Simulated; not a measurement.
CdIn₂Se₄ (I-4) from a database structure was relaxed with 3 functionals in a PAW code, cell and atoms free, the symmetry of the start kept (meshes: PBE 6×6×6, r2SCAN 6×6×6, PBEsol 6×6×6). No spin polarisation and no zero-point or thermal motion.

The PBEsol result:
```
CELL_PARAMETERS angstrom
-2.92532 2.92532 5.76410
2.92532 -2.92532 5.76410
2.92532 2.92532 -5.76410
ATOMIC_POSITIONS crystal
Cd 0.00000 0.00000 0.00000
In 0.50000 0.50000 0.00000
In 0.25000 0.75000 0.50000
Se 0.86110 0.36747 0.95117
Se 0.63253 0.58370 0.49362
Se 0.09007 0.13890 0.50638
Se 0.41630 0.90993 0.04883
```

Space group I-4 (No. 82), tetragonal; conventional cell a = 5.851 Å, c = 11.528 Å, 28.19 Å³ an atom. Cd has 4 Se at 2.64 Å; In has 4 Se at 2.60 Å; In has 4 Se at 2.61 Å; Se has 2 In at 2.60–2.61 Å and 1 Cd at 2.64 Å.

Question: Order the functionals by the relaxed volume, smallest first.
A. r2SCAN
B. PBE
C. PBEsol

Answer: C (28.19 Å³/atom), A (29.40 Å³/atom), B (30.37 Å³/atom).

Question: How does the cell change with PBE?

Answer: a = 6.004 Å, c = 11.795 Å; the volume differs by +7.8 % from PBEsol's. Cd is surrounded by 4 Se at 2.69 Å; In is surrounded by 4 Se at 2.64 Å (further sites aren't listed).

Question: How does the cell change with r2SCAN?

Answer: a = 5.941 Å, c = 11.659 Å; the volume differs by +4.3 % from PBEsol's. Cd is surrounded by 4 Se at 2.67 Å; In is surrounded by 4 Se at 2.61 Å (further sites aren't listed).

Question: Held at the r2SCAN cell, what mean stress does PBE find, and does its sign point to its own minimum?

Answer: Yes. PBE +1.67 GPa, and its relaxed volume is +3.3 % from r2SCAN's. Compression counts positive, so a positive stress asks for a larger cell.

Wall-clock times with 7 atoms in the input: PBE band structure, 42 s; PBEsol relaxation, 81 s; PBE relaxation, 96 s; r2SCAN relaxation, 2.7 min. They ran on 2 threads of AMD EPYC 7R13 (Zen 3). Launch command: `dft run input.yaml --threads 2 --pin off --max-ram 18432MiB --backend cpu --events-out ev --progress --plain --runs-dir out`. The times give a sense of scale, and aren't a controlled comparison. The hosts were shared, so the times are rough. The program was a development build.
